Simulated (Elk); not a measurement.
**BaS under changes of volume**

One of the cells (33.228 Å³/atom); the others are scaled copies at fixed shape and fractional positions:

```
CELL_PARAMETERS angstrom
0.00000 3.21490 3.21490
3.21490 0.00000 3.21490
3.21490 3.21490 0.00000
ATOMIC_POSITIONS crystal
Ba 0.00000 0.00000 0.00000
S 0.50000 0.50000 0.50000
```

- Program: Elk 11.2.3 (patched build)
- Functional: PBE
- Potentials or basis: APW+lo converged
- rgkmax: 10
- k mesh: 7 × 7 × 7
- Occupations: fermi-dirac, width 0.05 eV
- Spin: no spin polarisation

```tsv
volume (Å³/atom)	energy over the lowest point (meV/atom)	gap on the mesh (eV)
30.622	30.50	2.16
31.273	16.45	2.20
31.925	6.99	2.23
33.228	0.00	2.29
33.879	?	?
34.531	6.35	2.34
```

What does the run at 33.879 Å³/atom give?

Energy over the lowest point 1.68 meV/atom; gap on the mesh 2.32 eV.

Worked out: A Birch-Murnaghan fit of order 3 (a polynomial in V^(-2/3)) to the other rows has its minimum at 33.21 Å³/atom with B0 = V·E''(V) = 42 GPa and B' = 4.5. It gives 1.68 meV/atom at 33.879 Å³/atom, against the run's 1.68. A straight line through the other rows of the gap, of slope 1.48 eV per unit of ln V, gives 2.32 eV, against the run's 2.32.

Energies are extrapolated to zero smearing.

Caveats: spin-orbit coupling is left out, which moves the levels of the heavy elements; an odd mesh through Γ misses points on the zone boundary, where band edges often lie.

Time and hardware: 6 timed runs behind this (PBE equation of state; inputs of 2 atoms) took 23 to 25 s of wall time each (median 24 s), on 4 threads of Arm Neoverse V1. Launch command: `OMP_NUM_THREADS=4 elk`. The hosts were shared with other jobs, which can slow a run.
